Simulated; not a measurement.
**Property card for SrSi**

The calculation used an electronic-structure code, DFT PBEsol, scalar-relativistic, plane waves, PAW.

Cutoff 420 eV; k points 10×10×10 on the computed 4-atom cell (Γ-centred); Gaussian smearing, width 0.10 eV; no spin polarisation.

The structure is relaxed at this level of theory with its symmetry kept. Whether it is the stable form of this composition wasn't checked.

```cif
data_structure
_symmetry_space_group_name_H-M 'P 1'
_symmetry_Int_Tables_number 1
_cell_length_a 6.1067
_cell_length_b 6.1067
_cell_length_c 4.0022
_cell_angle_alpha 90.000
_cell_angle_beta 90.000
_cell_angle_gamma 134.253
_cell_volume 106.90
loop_
_atom_site_label
_atom_site_type_symbol
_atom_site_fract_x
_atom_site_fract_y
_atom_site_fract_z
_atom_site_occupancy
Sr1 Sr 0.63973 0.36027 0.75000 1
Sr2 Sr 0.36027 0.63973 0.25000 1
Si1 Si 0.93597 0.06403 0.75000 1
Si2 Si 0.06403 0.93597 0.25000 1
```

- Space group: Cmcm (No. 63)
- Volume per atom: 26.73 Å³
- Formation energy from the elements' standard states (uncorrected): -0.518 eV/atom
- Kohn–Sham band gap: none (metal)
- Density of states at the Fermi level: 1.46 states/eV per cell
- Bulk modulus: 47 GPa
- Its pressure derivative: 4.5
- Bader charges (e): Sr (2 in the cell) 1.18, Si (2 in the cell) -1.18

Cost: 8 of the runs behind this took 0.85 s to 1.9 min of wall time each (median 95 s), on one thread of Arm Neoverse V1 or Arm Neoverse V2 (where recorded). For example: PBEsol fixed-volume relaxation (4 runs), 85 s to 1.7 min each; PBEsol cell relaxation, 1.9 min; PBEsol single point, 1.9 min. Each time covers all that its run computed. Some hosts were shared, and the program was a development build.
